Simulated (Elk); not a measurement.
## Core levels of TiFe

```xyz
2
Lattice="2.9387 0.0000 0.0000 0.0000 2.9387 0.0000 0.0000 0.0000 2.9387" Properties=species:S:1:pos:R:3 pbc="T T T"
Ti    0.0000    0.0000    0.0000
Fe    1.4693    1.4693    1.4693
```

Atom numbers follow the list: Ti1, Fe2.

The cell is the one relaxed in the Materials Project (mp-305), not relaxed further here; entries there can be hypothetical.

Spin polarisation is left out, and whether a magnetic state lies lower isn't shown here.

Theory: DFT, PBE, all-electron APW+lo, Dirac cores, scalar-relativistic bands (Elk 11.2.3 with local patches).

Numerical set-up: a Γ-centred 10×10×10 k mesh, Fermi–Dirac smearing of 0.0272 eV, R·Kmax = 8 on the mean sphere radius, lmax = 10, no spin polarisation; no run of a second program bears this one out, and levels, gaps and moments can depend on Elk's basis and start.

Levels are Kohn–Sham eigenvalues in eV below the Fermi level. Cores are solved by the Dirac equation on point nuclei, without Breit or QED terms; the bands are scalar-relativistic. These are initial-state values: measured binding energies are usually larger (except deep s levels of the heaviest atoms), while splittings and shifts carry over better.

Ti1 (sphere radius 2.21 bohr, 20.06 e inside): 1s 4862.1, 2s 531.12, 2p1/2 442.27, 2p3/2 436.50

(1) List the core levels of Fe2.

(2) What are the spin–orbit splittings of the core shells of Fe2?

Shifts from these values (positive: deeper below the Fermi level) under changes of the run:

```
               change  Ti1 1s (eV)  Ti1 2p3/2 (eV)  Fe2 1s (eV)  Fe2 2p3/2 (eV)
volume scaled by 1.04        +0.14           +0.14        -0.01           -0.02
volume scaled by 1.02        +0.07           +0.07         0.00           -0.01
```

## Answers

(1) 1s 6990.7, 2s 812.69, 2p1/2 699.80, 2p3/2 687.32.

(2) 2p 12.5 eV.

Timing: 3 timed runs behind this (inputs of 2 atoms) needed 23 to 44 s of wall time each, on one thread (processor not recorded). Launch command of the longest: `OMP_NUM_THREADS=1 elk`.
